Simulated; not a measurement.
A plane-wave DFT run (scalar-relativistic PAW potentials unless the input names others): input and command.

```yaml
crystal:
  lattice:
    - [3.8281099054, 0.0, 0.0]
    - [0.0, 10.1108884691, 0.0]
    - [0.0, 0.0, 3.7282373947]
  atoms:
    - { symbol: Zr, position: [0.5, 0.1453838376, 0.25] }
    - { symbol: Zr, position: [0.0, 0.3546161624, 0.75] }
    - { symbol: Zr, position: [0.0, 0.6453838376, 0.25] }
    - { symbol: Zr, position: [0.5, 0.8546161624, 0.75] }
    - { symbol: Si, position: [0.5, 0.4206660919, 0.25] }
    - { symbol: Si, position: [0.0, 0.0793339081, 0.75] }
    - { symbol: Si, position: [0.0, 0.9206660919, 0.25] }
    - { symbol: Si, position: [0.5, 0.5793339081, 0.75] }
basis:
  ecutwfc: "120 eV"
kpoints:
  mp_grid: { grid: [10, 4, 10] }
hamiltonian:
  xc: pbe
scf:
  occupations: { method: gaussian, width: 0.1 }
  max_iter: 50
output:
  forces: true
  eigenvalues: true
  stress: true
```

```bash
dft run input.yaml --threads 1 --pin off --max-ram 2560MiB --backend cpu --events-out ev --progress --plain --runs-dir out
```

Abridged log:
```
Pseudopotentials: kind: paw
Pseudopotential: Zr, paw, valence charge 12, recommended cutoff 420 eV (normal)
Pseudopotential: Si, paw, valence charge 4, recommended cutoff 420 eV (normal)
Functional definition: PBE
Crystal: 8 atoms, lattice volume = 144.304 Å³
Basis set: ecut = 120 eV, 435 PW (Γ), exchange–correlation on 30×80×30 points (8 copies of the dense FFT grid, shifted against one another)
Bands: 40, of which v1, the nominal top of the filled ones, is band 32 counted from 1 (31 counted from 0)
Symmetry: 16 space group operations
Space group: Cmcm (ITA 63), of the structure as read, at distance tolerance 5.2e-5 Å
k-points: 108 of 400
Initial density: superposition of atomic densities (neutral atoms: chi_scale 0, normalization atom), corrected by the library's trained network
Initial wavefunctions: pseudopotential atomic-orbital guess
Functional: x = pbe(κ = 0.804, μ = 0.21951497), c = pbe(β = 0.06672455)
SCF iter   1: F=—  HF=-19219.372441 eV  |F-HF|=—  |Δ(HF+E_count)|=         —  Δρ=1.39e-1  dr2=2.16e1  ethr=1.77e-3  ⟨swp⟩=5.6  Hψ=17928  notcnv=0
SCF iter   2: F=—  HF=-19212.322807 eV  |F-HF|=—  |Δ(HF+E_count)|=    7.05e0  Δρ=7.84e-2  dr2=6.75e0  ethr=1.77e-3  ⟨swp⟩=2.7  Hψ=9442  notcnv=0  defer=264
SCF iter   3: F=—  HF=-19208.902929 eV  |F-HF|=—  |Δ(HF+E_count)|=    3.42e0  Δρ=5.05e-3  dr2=4.66e-2  ethr=1.77e-3  ⟨swp⟩=3.2  Hψ=8890  notcnv=0  defer=264
SCF iter   4: F=—  HF=-19208.896098 eV  |F-HF|=—  |Δ(HF+E_count)|=   6.83e-3  Δρ=5.34e-4  dr2=8.12e-4  ethr=7.28e-5  ⟨swp⟩=2.2  Hψ=8635  notcnv=0  defer=245
SCF iter   5: F=—  HF=-19208.895856 eV  |F-HF|=—  |Δ(HF+E_count)|=   2.42e-4  Δρ=1.22e-4  dr2=3.31e-5  ethr=1.27e-6  ⟨swp⟩=2.0  Hψ=5752  notcnv=0  defer=245
SCF iter   6: F=—  HF=-19208.887639 eV  |F-HF|=—  |Δ(HF+E_count)|=   8.22e-3  Δρ=3.95e-5  dr2=2.07e-6  ethr=5.17e-8  ⟨swp⟩=2.1  Hψ=6847  notcnv=0  defer=245
SCF iter   7: F=-19208.887639 eV  HF=-19208.887639 eV  |F-HF|=4.89e-8  |Δ(HF+E_count)|=   2.45e-7  Δρ=4.69e-6  dr2=7.10e-8  ethr=1.56e-10  ⟨swp⟩=9.2  Hψ=18519  notcnv=0
SCF 1 converged in 7 iterations: F = -19208.887639 eV  dr2 = 7.10e-8
SCF converged after 7 iterations
Free energy (F): -19208.887639 eV
Harris-Foulkes:  -19208.887639 eV  (|F-HF|=4.89e-8)
Internal energy: -19208.878294 eV  (E = F + TS)
E sigma→0 (E₀):  -19208.882966 eV
Entropy (-TS):   -0.009345 eV (-1.168 meV/atom)
Fermi energy:    14.069629 eV
--- Forces (eV/Å), atoms counted from 1 ---
  atom   1  Zr     0.00000000     0.40026880     0.00000000
  atom   2  Zr     0.00000000    -0.40026880     0.00000000
  atom   3  Zr     0.00000000     0.40026880     0.00000000
  atom   4  Zr     0.00000000    -0.40026880     0.00000000
  atom   5  Si     0.00000000     0.16523589     0.00000000
  atom   6  Si     0.00000000    -0.16523589     0.00000000
  atom   7  Si     0.00000000     0.16523589     0.00000000
  atom   8  Si     0.00000000    -0.16523589     0.00000000
--- Stress (GPa, compression-positive) ---
       10.803749       0.000000       0.000000
        0.000000       2.426643       0.000000
        0.000000       0.000000      13.083246
  P = ⅓ Tr σ = 8.7712 GPa (87.712 kbar)
```

Find the fault.

The fault is a cutoff far too low (basis.ecutwfc: 420 → "120 eV", the first being the value of the sound run). Setting it back cures it. The log, from which this was withheld above, says: «Warning: basis.ecutwfc = 120 eV is below the records' recommended 420 eV, and the density's cutoff is lower with it unless basis.ecutrho_ratio is high enough to keep the records' density cutoff: compare with a run at a higher cutoff» The run converged all the same, with an energy at zero smearing 9.7 eV/atom above the reference's, pressure 8.77 GPa, largest force 0.400 eV/Å, no gap on the mesh, so convergence alone doesn't show that an input is right. A reference run on usual settings, whose relaxation ended at this geometry, converged, and the end of its own relaxation has pressure -2.47 GPa, largest force 0.000 eV/Å, no gap on the mesh (its cell was held, or driven to that pressure on purpose).

The run took 7.8 s on 1 thread of Intel(R) Xeon(R) Platinum 8259CL CPU @ 2.50GHz (Skylake/Cascade Lake), on a shared host, peak memory 0.43 GiB.